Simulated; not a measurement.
Structure: a 2-atom cell of LuN started from a crystallographic database, at its r2SCAN minimum. It is cubic, Fm-3m (No. 225); a = 4.738 Å in the conventional setting, 13.29 Å³ an atom. Around Lu lie 6 N at 2.37 Å; around N lie 6 Lu at 2.37 Å.

3 runs of a plane-wave code on this cell differ in the functional (and in the settings that go with it). Levels are in eV from each run's valence top; v1 is the last filled band, c1 the first empty one.

Run A, mean stress -9.3 GPa (compression positive):
```tsv
point	v4	v3	v2	v1	c1	c2
Γ	-3.29	0.00	0.00	0.00	3.03	3.03
X	-3.33	-2.42	-0.66	-0.66	-0.27	7.40
U	-3.33	-2.78	-2.44	-1.68	2.33	6.62
L	-3.28	-3.28	-2.87	-2.87	5.89	6.71
```

Run B, mean stress +2.5 GPa (compression positive):
```tsv
point	v4	v3	v2	v1	c1	c2
Γ	-5.39	0.00	0.00	0.00	4.48	4.48
X	-5.43	-2.63	-0.73	-0.73	0.85	9.04
U	-5.42	-3.10	-2.62	-1.82	3.59	8.33
L	-5.39	-5.38	-2.97	-2.97	7.62	7.92
```

Run C, mean stress -0.1 GPa (compression positive):
```tsv
point	v4	v3	v2	v1	c1	c2
Γ	-3.20	0.00	0.00	0.00	3.55	3.55
X	-3.24	-2.53	-0.69	-0.69	0.20	7.92
U	-3.24	-2.72	-2.52	-1.71	2.81	7.24
L	-3.20	-3.20	-2.93	-2.93	6.51	7.31
```

**Question.** Match the runs to LDA, r2SCAN, HSE06.

**Answer.** A is LDA, B is HSE06, C is r2SCAN. In order of the gap: LDA none (overlap 0.27), r2SCAN 0.20, HSE06 0.85 eV.

No spin polarisation and no zero-point or thermal motion.

The runs are scalar-relativistic, without spin-orbit coupling.

The program warns that its thresholds are loose for a hybrid's stress.

Where bands overlap, v1 and c1 are numbered by the electron count and aren't everywhere filled or empty.

Where bands overlap the cell is a metal at that level, and these k meshes limit energies, forces and stress. Overlaps of a few tenths of an eV in semilocal functionals can be an artefact that a hybrid or GW lifts.

The meshes of the hybrids are coarse, so their gaps aren't converged to the digits shown.

Time and hardware: 6 timed runs behind this (inputs of 2 atoms) needed 1.1 to 35 s of wall time each (median 2.2 s), on 2 threads of AMD EPYC 7R13 (Zen 3). Of these: LDA single point, 1.1 s; r2SCAN single point, 2.1 s; r2SCAN relaxation, 4.2 s; HSE06 single point, 35 s. Launch command: `dft run input.yaml --threads 2 --pin off --max-ram 2211MiB --backend cpu --events-out ev --progress --plain --runs-dir out`. The times give a sense of scale, and aren't a controlled comparison. The hosts were shared with other jobs. The program was a development build.
